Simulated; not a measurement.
**MnPt under changes of volume**

One of the cells (14.656 Å³/atom); the others are scaled copies at fixed shape and fractional positions:

```
Pt Mn
1.0
     2.83000    0.00000    0.00000
     0.00000    2.83000    0.00000
     0.00000    0.00000    3.66000
Pt Mn
1 1
Direct
  0.50000 0.50000 0.50000
  0.00000 0.00000 0.00000
```

| Quantity | Value |
| --- | --- |
| Program | unnamed code |
| Functional | PBEsol |
| Potentials or basis | all-electron LAPW, scalar-relativistic |
| Cutoff | 266 eV (chosen from the basis error) |
| Basis error allowed | 0.001 eV/atom |
| k mesh | 9 × 9 × 7 |
| Occupations | fermi-dirac, width 0.05 eV |
| Spin | collinear spin, ferromagnetic start |
| Starting moments | [0.0, 4.0] μB |

| volume (Å³/atom) | energy over the lowest point (meV/atom) | pressure (GPa) | moment (μB per cell) |
| --- | --- | --- | --- |
| 13.777 | 10.41 | 6.8 | 3.91 |
| 14.070 | ? | ? | ? |
| 14.363 | 0.00 | -1.0 | 4.06 |
| 14.656 | 4.84 | -4.1 | 4.14 |
| 14.949 | 14.88 | -7.0 | 4.21 |
| 15.243 | 29.80 | -9.6 | 4.26 |
| 15.536 | 49.25 | -12.0 | 4.31 |

**Question.** What does the run at 14.070 Å³/atom give?

**Answer.** Energy over the lowest point 1.47 meV/atom; pressure 2.7 GPa; moment 3.99 μB per cell.

Worked out: A Birch-Murnaghan fit of order 3 (a polynomial in V^(-2/3)) to the other rows has its minimum at 14.29 Å³/atom with B0 = V·E''(V) = 172 GPa and B' = 5.1 at fixed shape and positions, which overstates the stiffness. It gives 1.71 meV/atom at 14.070 Å³/atom, against the run's 1.47, and -dE/dV = 2.7 GPa, against 2.7. A parabola through the other rows of the moment, of slope 0.274 μB per Å³/atom there, gives 3.99 μB, against the run's 3.99.

Energies are extrapolated to zero smearing.

Time and hardware: 7 timed runs behind this (PBEsol single point; inputs of 2 atoms) needed 32 to 37 s of wall time each (median 35 s), on 2 threads of Arm Neoverse V1. Launch command: `dft run input.yaml --threads 2 --pin off --max-ram 6144MiB --backend cpu --events-out ev --progress --plain --runs-dir out`. The hosts were shared, so the times are rough. The program was a development build.
